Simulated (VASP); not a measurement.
Here is a VASP 6.6.1 calculation.

File INCAR:

```
SYSTEM = GaBi
  PREC = Accurate
  ENCUT = 520
  EDIFF = 1E-6
  ISMEAR = 0
  SIGMA = 0.1
  LREAL = .False.
  LASPH = .True.
  NELM = 100
  ALGO = Fast
  ISIF = 2
  LWAVE = .False.
  LCHARG = .True.
  GGA = PS
  LELF = .True.
  LVHAR = .True.
  NBANDS = 21
```

Contents of KPOINTS:

```
regular mesh
0
Gamma
  6 6 6
  0 0 0
```

POSCAR

```
GaBi
1.0
    0.0000000000      2.7794497147      2.7794497147
    2.7794497147      0.0000000000      2.7794497147
    2.7794497147      2.7794497147      0.0000000000
Ga Bi
1 1
Direct
    0.0000000000      0.0000000000      0.0000000000
    0.7500000000      0.7500000000      0.7500000000
```

Potentials or basis: VASP PAW PBE potentials, release 64 (Ga_d, Bi_d).

The run is started by

```sh
$ cat potpaw_PBE.64/Ga_d/POTCAR potpaw_PBE.64/Bi_d/POTCAR > POTCAR
$ mpirun -np 1 vasp_std > vasp.out
```

Q: What does it give for the band gap on the k mesh?

A: None (metal or under the smearing width).

Q: Estimate the pressure.

A: 40.6 GPa.

Caveat: so large a pressure means that the cell lies far from this level's equilibrium, or that cutoff or potentials fall short; the potentials were made for another functional, which shifts forces and pressure; spin-orbit coupling is left out, which moves the levels of the heavy elements.

The PBEsol single point behind this (2 atoms in its input) took 21 s of wall time on one MPI rank of Intel Xeon Platinum 8488C (Sapphire Rapids). The host was shared with other jobs.
